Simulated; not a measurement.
# ScRu under pressure: fit and missing row

ScRu, Pm-3m, a = 3.211 Å. The structure is a Materials Project entry; whether it is the stable form wasn't checked. The program: PBE, PAW, 420 eV, Γ-centred 14×14×14 mesh on 2 atoms, Gaussian smearing 0.10 eV; no spin polarisation. Cell and atoms are relaxed at each pressure, and no other structure is tried, so the rows at high pressure may lie past a change of phase.

| V (Å³/atom) | P (GPa) |
| --- | --- |
| 13.682 | 40.00 |
| 14.797 | 20.00 |
| 15.552 | 10.00 |
| 16.011 | 5.00 |
| ? | 1.99 |
| 16.551 | -0.03 |
| 16.790 | -2.00 |

Question: Take V0 = 16.551 Å³/atom, count pressures from its P0 = -0.03 GPa, fit the third-order Birch–Murnaghan form to the other rows, and predict the missing volume.

Answer: With the Eulerian strain f = ½[(V0/V)^(2/3) − 1] and y = (P − P0)/[3f(1 + 2f)^(5/2)], the form is the line y = B0 + 1.5 B0 (B0′ − 4) f. Rows (f, y): 0.06766, 143.6; 0.03877, 142.9; 0.02119, 142.2; 0.01118, 141.9; -0.00476, 141.3. Means f = 0.02681, y = 142.38; Σ(Δf)² = 0.003084, ΣΔfΔy = 0.09867; the slope is their ratio. y = 141.5 + 31.99 f GPa, so B0 = 141.5 GPa and B0′ = 4 + 2 × (31.99)/(3 × 141.5) = 4.15. P = 1.99 GPa is met at f = 0.00464 (y = 141.65), so V = V0 (1 + 2f)^(−3/2) = 16.323 Å³/atom. The run gave 16.323 Å³/atom, the same to the digits shown.

Timing: 7 of the runs behind this (inputs of 2 atoms) needed 17 to 41 s of wall time each (median 40 s), on one thread (processor not recorded). For example: PBE cell relaxation, 17 s. The program was a development build.
